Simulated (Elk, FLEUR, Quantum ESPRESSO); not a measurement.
PbTe: energy against volume and a worked fit

Symmetry: Fm-3m, No. 225, cubic system. The conventional cell has a = 6.462 Å, b = 6.462 Å, c = 6.462 Å, α = 90.00°, β = 90.00°, γ = 90.00°. Pb (site symmetry m-3m) has 6 Te at 3.23 Å as nearest neighbours. Te (site symmetry m-3m) has 6 Pb at 3.23 Å as nearest neighbours.

The cell was scaled at fixed shape and fractions and run with Elk, all-electron APW+lo, large basis; LDA, k mesh 7 × 7 × 7 on the cell of 2 atoms, fermi-dirac occupations of 0.05 eV, no spin polarisation, no spin-orbit coupling. Energies are those that the program minimises, any entropy of the smearing included.

| V (Å³/atom) | energy over the lowest row (meV/atom) |
| --- | --- |
| 31.7058 | 2.80 |
| 32.3804 | 0.00 |
| 33.0550 | 1.39 |
| 33.7296 | 6.74 |
| 34.4042 | ? |
| 35.0788 | 27.29 |
| 35.7533 | 41.94 |

Problem. Fit the third-order Birch-Murnaghan form, give V0, B0 and B′, and predict the energy left open.

Solution. With y = (V0/V)^(2/3), E = E0 + (9 V0 B0/16) [(y - 1)³ B′ + (y - 1)² (6 - 4y)]. Least squares through the rows shown give V0 = 32.4780 Å³/atom, E0 = -0.06 meV, B0 = 48.04 GPa (1 eV/Å³ = 160.218 GPa) and B′ = 4.13, with a largest miss of 0.04 meV. At V = 34.4042 the form with these constants gives 15.46 meV; the run gave 15.50 meV an atom. Other set-ups at this level, from all their volumes (Å³/atom, GPa): FLEUR, all-electron, FLAPW: V0 32.447, B0 48.81; Quantum ESPRESSO, PseudoDojo 0.4.1 SR LDA standard: V0 32.453, B0 48.81. Measured volume: 33.71 Å³/atom at 300 K (pmc:10701875, doi:10.1021/acsomega.3c06502), so the fit lies -3.7 % from it. The runs are for a static lattice.

Wall time of the runs with 2 atoms in the input, where recorded: LDA equation of state in Quantum ESPRESSO, 3.1 min on one thread of Intel Xeon Platinum 8375C (Ice Lake). Each time covers all that its run computed. The hosts were shared with other jobs. Quantum ESPRESSO was version 7.5.
